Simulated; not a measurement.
Level of theory: DFT PBE, scalar-relativistic, plane waves, PAW. Settings: cutoff 420 eV, Γ-centred meshes spaced at most about 0.3 Å⁻¹, and about 0.25 Å⁻¹ or finer for metals (2π included), Gaussian smearing. No spin polarisation in the final relaxations.

Temperature and zero-point effects are left out.

Two relaxed structures of Mo₂C:

1.

```
CELL_PARAMETERS angstrom
4.74570 0.00000 0.00000
0.00000 6.05870 0.00000
0.00000 0.00000 5.22229
ATOMIC_POSITIONS crystal
Mo 0.24632 0.12233 0.07955
Mo 0.25368 0.37767 0.57955
Mo 0.74632 0.37767 0.92045
Mo 0.75368 0.12233 0.42045
Mo 0.75368 0.87767 0.92045
Mo 0.74632 0.62233 0.42045
Mo 0.25368 0.62233 0.07955
Mo 0.24632 0.87767 0.57955
C 0.00000 0.37691 0.25000
C 0.50000 0.12309 0.75000
C 0.00000 0.62309 0.75000
C 0.50000 0.87691 0.25000
```

2.

```
CELL_PARAMETERS angstrom
3.05962 0.00000 0.00000
-1.52981 2.64971 0.00000
0.00000 0.00000 4.65858
ATOMIC_POSITIONS crystal
Mo 0.33333 0.66667 0.25002
Mo 0.66667 0.33333 0.74998
C 0.00000 0.00000 0.50000
```

Problem. Which would you expect to be lower, and how large is the difference?

Solution. Cell 1 is lower, by 69 meV/atom. Cell 1 has space group Pbcn (No. 60), 12.5 Å³/atom and no gap on its mesh; cell 2 has the anti-cadmium iodide type, space group P-3m1 (No. 164), 12.6 Å³/atom and no gap. In cell 1, Mo is surrounded by 3 C at 2.10–2.13 Å and 12 Mo at 2.89–3.04 Å; around C lie 6 Mo at 2.10–2.13 Å. In cell 2, Mo is surrounded by 3 C at 2.12 Å and 12 Mo at 2.92–3.06 Å; C is surrounded by 6 Mo at 2.12 Å. Origin: cell 1 is a cell as deposited in COD, relaxed; cell 2 is a Materials Project cell, relaxed.

Run times: of two of the runs behind this (PBE cell relaxation; inputs of 3 to 12 atoms), the shorter took 68 s of wall time and the longer 4.8 min, on one thread of Intel Xeon Platinum 8259CL (Skylake/Cascade Lake). Launch command: `dft run input.yaml --threads 1 --pin off --max-ram 2560MiB --backend cpu --events-out ev --progress --plain --runs-dir out`. The hosts were shared, so the times are rough. The program was a development build.
